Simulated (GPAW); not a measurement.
Runs of GPAW 26.7.0 on SnTe. The structure is cubic, space group Fm-3m (No. 225). The conventional cell has a = 6.302 Å, b = 6.302 Å, c = 6.302 Å, α = 90.00°, β = 90.00°, γ = 90.00°. Around Te (site symmetry m-3m) lie 6 Sn at 3.15 Å. Sn (site symmetry m-3m) has 6 Te at 3.15 Å as nearest neighbours. 

| task | level | potentials or basis | spin | cell | k mesh | optimizer | fmax | max steps | convergence | band path | pressure (GPa) | relaxed volume (Å³/atom) |
| --- | --- | --- | --- | --- | --- | --- | --- | --- | --- | --- | --- | --- |
| relaxation of cell and atoms | PBEsol+D3(BJ) | PAW data sets generated in the run's folder for this functional, pw | off | relaxed | 7 × 7 × 7 | LBFGS | 0.02 eV/Å | 100 | density=1e-05 forces=0.0001 | - | 0.0 | 29.55 |
| band structure | LDA | the program's PAW data sets (release 1.2.1) made for this functional, pw | SOC, no magnetisation | as given | 6 × 6 × 6 | - | - | - | - | GXWKGLUWLK,UX | (b) | - |
| band structure | r2SCAN | GPAW PAW data sets (gpaw-data 1.2.1), pw | SOC, no magnetisation | as given | 5 × 5 × 5 | - | - | - | - | GXWKGLUWLK,UX | 1.4 | - |
| relaxation of cell and atoms | PBEsol+D4 | PAW data sets generated in the run's folder for this functional, pw | off | relaxed | 7 × 7 × 7 | FIRE | 0.05 eV/Å | 60 | density=1e-05 forces=0.0001 | - | 0.2 | (a) |
| band structure | r2SCAN | GPAW PAW data sets (gpaw-data 1.2.1), pw | off | as given | 7 × 7 × 7 | - | - | - | - | GXWKGLUWLK,UX | 1.3 | - |

Alike in all rows: cutoff (eV) 600; smearing fermi-dirac 0.05 eV.

**Question.** Estimate the missing entries.

**Answer.** (a) 29.92; (b) -1.8.

Caveats: the real-space grid changes only in steps as the cell moves (some runs); spin-orbit coupling was added after a scalar SCF, so levels and gaps hold it while energy, forces, pressure and moments don't (some runs); the PAW data sets were made with another functional, which shifts forces and pressure a little (some runs).

Runs at the PBE level aren't shown here.

Wall-clock times with 2 atoms in the input: PBEsol+D3(BJ) cell relaxation, 61 s; LDA band structure, 1.7 min; PBEsol+D4 cell relaxation, 2.3 min; r2SCAN band structure (2 runs), 3.4 to 5.1 min each. They ran on one thread of Arm Neoverse V1. The times give a sense of scale, and aren't a controlled comparison. The hosts were shared, so the times are rough.
